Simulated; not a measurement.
BaO under changes of volume

One of the cells (20.797 Å³/atom); the others are scaled copies at fixed shape and fractional positions:

```xyz
2
Lattice="0.0000 2.7500 2.7500 2.7500 0.0000 2.7500 2.7500 2.7500 0.0000" Properties=species:S:1:pos:R:3 pbc="T T T"
Ba    0.0000    0.0000    0.0000
O     2.7500    2.7500    2.7500
```

* Program: an electronic-structure code
* Functional: PBEsol
* Potentials or basis: built-in PAW
* Cutoff: 420 eV (not typed: the program's choice for these potentials)
* k mesh: 8 × 8 × 8
* Occupations: fermi-dirac, width 0.05 eV
* Spin: no spin polarisation

| volume (Å³/atom) | energy over the lowest point (meV/atom) | pressure (GPa) | gap on the mesh (eV) |
| --- | --- | --- | --- |
| 19.549 | ? | ? | ? |
| 19.965 | 6.24 | 3.0 | 1.70 |
| 20.381 | 0.91 | 1.2 | 1.78 |
| 20.797 | 0.00 | -0.4 | 1.86 |
| 21.213 | 3.00 | -1.9 | 1.93 |
| 21.629 | 9.49 | -3.1 | 2.00 |
| 22.045 | 19.19 | -4.3 | 2.06 |

Q: What does the run at 19.549 Å³/atom give?

A: Energy over the lowest point 16.58 meV/atom; pressure 5.0 GPa; gap on the mesh 1.61 eV.

Worked out: A Birch-Murnaghan fit of order 3 (a polynomial in V^(-2/3)) to the other rows has its minimum at 20.68 Å³/atom with B0 = V·E''(V) = 77 GPa and B' = 4.4. It gives 16.44 meV/atom at 19.549 Å³/atom, against the run's 16.58, and -dE/dV = 4.9 GPa, against 5.0. A straight line through the other rows of the gap, of slope 3.65 eV per unit of ln V (its deformation potential), extrapolates to 1.63 eV, against the run's 1.61.

Energies are extrapolated to zero smearing.

Caveats: spin-orbit coupling is left out, which moves the levels of the heavy elements; the PAW data sets come from PBE, with cores solved anew for the run's functional, which leaves a small shift of forces and pressure.

A mesh can miss the band edges.

Timing: 7 timed runs behind this (PBEsol single point; inputs of 2 atoms) took 0.66 to 1.2 s of wall time each (median 0.8 s), on 2 threads of AMD EPYC 7R43 (Zen 3). Launch command: `dft run input.yaml --threads 2 --pin off --max-ram 5632MiB --backend cpu --events-out ev --progress --plain --runs-dir out`. The hosts were shared, so the times are rough. The program was a development build.
